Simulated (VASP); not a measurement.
The system is NbRu.

```xyz
2
Lattice="3.1840 0.0000 0.0000 0.0000 3.1840 0.0000 0.0000 0.0000 3.1840" Properties=species:S:1:pos:R:3 pbc="T T T"
Nb    0.0000    0.0000    0.0000
Ru    1.5920    1.5920    1.5920
```

Base run:

* Program: VASP 6.6.1
* Functional: PBE
* Potentials or basis: VASP PAW PBE potentials, release 64 (Nb_sv, Ru_pv)
* Cutoff: 520 eV
* k mesh: 10 × 10 × 10
* Occupations: fermi-dirac, width 0.05 eV
* Spin: no spin polarisation

Its results: band gap on the k mesh none (metal or under the smearing width); pressure -2.4 GPa.

The run is repeated on the same cell with these changes: functional from PBE to LDA; potentials or basis from VASP PAW PBE potentials, release 64 (Nb_sv, Ru_pv) to VASP PAW LDA potentials, release 64 (Nb_sv, Ru_pv). What comes out?

Band gap on the k mesh none (metal or under the smearing width); pressure -14.0 GPa.

The PBE single point behind this (2 atoms in its input) took 11 s on one MPI rank of Intel Xeon 6975P-C (Granite Rapids). Command: `mpirun -np 1 vasp_std > vasp.out`. The host was shared with other jobs.
